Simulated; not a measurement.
A 4-atom cell of MgZnO₂ (P3m1) from a materials database, relaxed with r2SCAN. It is trigonal, P3m1 (No. 156); a = 3.261 Å, c = 5.129 Å in the conventional setting, 11.81 Å³ an atom. Mg is surrounded by 4 O at 1.96–1.98 Å; Zn is surrounded by 4 O at 1.98 Å; O is surrounded by 3 Zn at 1.98 Å and 1 Mg at 1.98 Å; O is surrounded by 3 Mg at 1.96 Å and 1 Zn at 1.98 Å.

```
CELL_PARAMETERS angstrom
3.26070 0.00000 0.00000
-1.63035 2.82385 0.00000
0.00000 0.00000 5.12914
ATOMIC_POSITIONS crystal
Mg 0.33333 0.66667 0.49679
Zn 0.66667 0.33333 0.00291
O 0.33333 0.66667 0.88351
O 0.66667 0.33333 0.38878
```

The questions ask for values computed with an electronic-structure code on this geometry. Spin-unpolarised throughout; all numbers are computed.

Question: Is there a gap with r2SCAN, and of what kind?

Answer: r2SCAN gives a direct gap of 2.31 eV at Γ.

Question: Estimate the gap with LDA on 12×12×6.

Answer: The LDA gap is direct at Γ: 1.75 eV. The gap differs by -0.56 eV from r2SCAN's.

Question: What does PBE give for the gap (12×12×6 mesh)?

Answer: With PBE the gap is 1.82 eV and direct, at Γ. The gap differs by -0.49 eV from r2SCAN's.

Question: Estimate the gap with PBE0 on 6×6×4.

Answer: PBE0 gives a direct gap of 4.24 eV at Γ. The gap differs by +1.93 eV from r2SCAN's.

Question: How does the gap change from r2SCAN to Hartree-Fock (6×6×4)?

Answer: Hartree-Fock gives a direct gap of 12.22 eV at Γ. The gap differs by +9.91 eV from r2SCAN's.

Question: Order these levels by the gap that they give, smallest first.
A. HSE06
B. PBE0
C. DDH-PBE0
D. PBE
E. LC-ωPBE
F. r2SCAN
G. LDA
H. Hartree-Fock

Answer: G (1.75 eV), D (1.82 eV), F (2.31 eV), A (3.54 eV), B (4.24 eV), C (4.41 eV), E (8.81 eV), H (12.22 eV).

Question: What are ε∞ and the Born charges with r2SCAN?

Answer: The clamped-ion dielectric constant comes out as 3.44 along x and y, 3.42 along z. Born charges, averaged over directions: Mg +1.88, Zn +2.02, O -2.04 to -1.86 e.

Question: Relaxed again with PBEsol, is the cell stable at the zone centre, and where do its optical modes lie?

Answer: The zone-centre optical frequencies run from 128 to 532 cm⁻¹, none imaginary (the rest of the zone wasn't tested). With the long-range field the highest mode reaches 643 cm⁻¹. By the program's warning the force constants, and with them frequencies and ε⁰, aren't converged on this mesh.

The meshes of the hybrids are coarse, so their gaps aren't converged to the digits shown.

Cost: 14 timed runs behind this took 6.1 s to 3.9 min of wall time each (median 41 s), on 2 threads of Arm Neoverse V2. Of these: LDA single point (4 atoms), 6.1 s; PBE relaxation (4 atoms), 13 s; PBEsol relaxation (4 atoms), 21 s; r2SCAN relaxation (4 atoms), 32 s; PBE0 single point (4 atoms), 50 s; PBEsol phonon run, 2.2 min. Launch command: `dft run input.yaml --threads 2 --pin off --max-ram 2211MiB --backend cpu --events-out ev --progress --plain --runs-dir out`. Each time covers all that its run computed. The hosts were shared with other jobs. The program was a development build.
